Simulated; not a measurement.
**NbAl3: the effect of functional**

NbAl3:

```
CELL_PARAMETERS angstrom
-1.90412 1.90412 4.26364
1.90412 -1.90412 4.26364
1.90412 1.90412 -4.26364
ATOMIC_POSITIONS crystal
Nb 0.00000 0.00000 0.00000
Al 0.25000 0.75000 0.50000
Al 0.75000 0.25000 0.50000
Al 0.50000 0.50000 0.00000
```

The cell comes from a database or a generator and needn't be the stable form of this composition.

The cell isn't the ideal one: volume scaled by 0.98.

Alike in all runs:

| Item | Value |
| --- | --- |
| Program | unnamed code |
| Task | single point |
| Potentials or basis | built-in PAW |
| k mesh | 10 × 10 × 10 |
| Occupations | fermi-dirac, width 0.05 eV |
| Spin | no spin polarisation |

| functional | cutoff | pressure (GPa) |
| --- | --- | --- |
| LDA | 420 eV (not typed: the program's choice for these potentials) | ? |
| PBEsol | 420 eV (not typed: the program's choice for these potentials) | 1.8 |
| r2SCAN | 500 eV (not typed: the program's choice for these potentials) | 2.7 |

Question: What does the run with functional LDA give?

Answer: Pressure -1.4 GPa.

Caveats: the PAW data sets come from PBE, with cores solved anew for the run's functional, which leaves a small shift of forces and pressure.

Wall-clock times with 4 atoms in the input: PBEsol single point, 5.4 s; LDA single point, 7.3 s; r2SCAN single point, 16 s. They ran on one thread of Intel Xeon at 2.3 GHz. Each time covers all that its run computed. The hosts were shared, and the program was a development build.
